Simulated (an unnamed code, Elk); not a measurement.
Mg: eigenvalues along the path

```yaml
crystal:
  lattice:
    - [-1.49593, 1.49593, 1.49593]
    - [1.49593, -1.49593, 1.49593]
    - [1.49593, 1.49593, -1.49593]
  atoms:
    - { symbol: Mg, position: [0.00000, 0.00000, 0.00000] }
```

The cell is a database entry far from equilibrium at this level of theory, probably a faulty or high-pressure entry; it serves as a test geometry alone. The listed cell was then made from it by scaling, straining or moving an atom.

Theory: Elk 11.2.3 with local patches, DFT, PBE, all-electron APW+lo, Dirac cores, scalar-relativistic bands.

Sampling and basis: a Γ-centred 16×16×16 k mesh, Fermi–Dirac smearing of 0.0816 eV, R·Kmax = 8 on the mean sphere radius, lmax = 10, no spin polarisation; local orbitals for empty d or f shells were added to the species files; the unnamed code's LAPW agrees with Elk's plain run of this crystal in finding no gap (where the two part, Elk's levels and gaps are left out).

Path points, in fractions of the reciprocal vectors: Γ (0.000, 0.000, 0.000), H (0.500, -0.500, 0.500), N (0.000, 0.000, 0.500), P (0.250, 0.250, 0.250). Levels in eV from the Fermi level; bands 5 to 9, counted from the lowest band of the run. The gap is zero.

```
# k(1/Å) point b5 b6 b7 b8 b9
0.000 Γ -9.61 17.14 17.14 17.14 19.85
0.300 - -9.26 15.18 15.18 16.30 17.49
0.600 - -8.23 12.38 12.38 12.53 18.09
0.900 - -6.57 9.43 10.02 10.02 15.90
1.200 - -4.33 7.03 8.21 8.21 13.45
1.500 - -1.60 5.32 6.95 6.95 10.96
1.800 - 1.47 4.29 6.20 6.20 8.28
2.100 H 3.95 3.95 5.96 5.96 5.96
2.397 - 2.16 3.11 6.20 6.64 8.40
2.694 - 0.23 1.63 6.92 8.03 12.25
2.991 - -1.16 0.30 8.10 9.98 16.82
3.288 - -1.99 -0.60 9.64 12.42 16.36
3.585 N -2.26 -0.91 10.72 14.43 14.67
3.882 - -4.43 1.76 11.05 14.67 14.82
4.179 - -6.62 5.48 12.03 15.26 15.41
4.476 - -8.26 9.71 13.62 15.95 16.65
4.773 - -9.27 14.31 15.69 16.74 18.37
5.070 Γ -9.61 17.14 17.14 17.14 19.85
5.373 - -9.26 14.78 14.78 16.41 19.09
5.676 - -8.20 10.93 10.93 14.57 19.97
5.979 - -6.50 7.56 7.56 12.24 21.65
6.283 - -4.23 4.82 4.82 9.90 23.94
6.586 - -1.51 2.71 2.71 7.97 26.37
6.889 P 1.23 1.23 1.23 7.05 27.64
7.192 - 0.34 0.34 2.68 8.54 25.13
7.495 - 0.05 0.05 3.01 12.33 20.13
7.798 - 0.34 0.34 3.49 15.38 15.38
8.101 - 1.21 1.21 4.38 11.29 11.29
8.404 - 2.63 2.63 5.43 7.93 7.93
8.708 H 3.95 3.95 5.96 5.96 5.96
10.526 P 1.23 1.23 1.23 7.05 27.64
10.789 - -0.32 0.77 3.23 7.92 25.79
11.051 - -1.40 -0.05 5.70 9.97 21.62
11.314 - -2.05 -0.68 8.56 12.57 17.15
11.576 N -2.26 -0.91 10.72 14.43 14.67
```

Wall times: unnamed code, 4.4 s on one thread of AMD EPYC 9R45 (Zen 5). The hosts were shared, and the unnamed code was a development build.
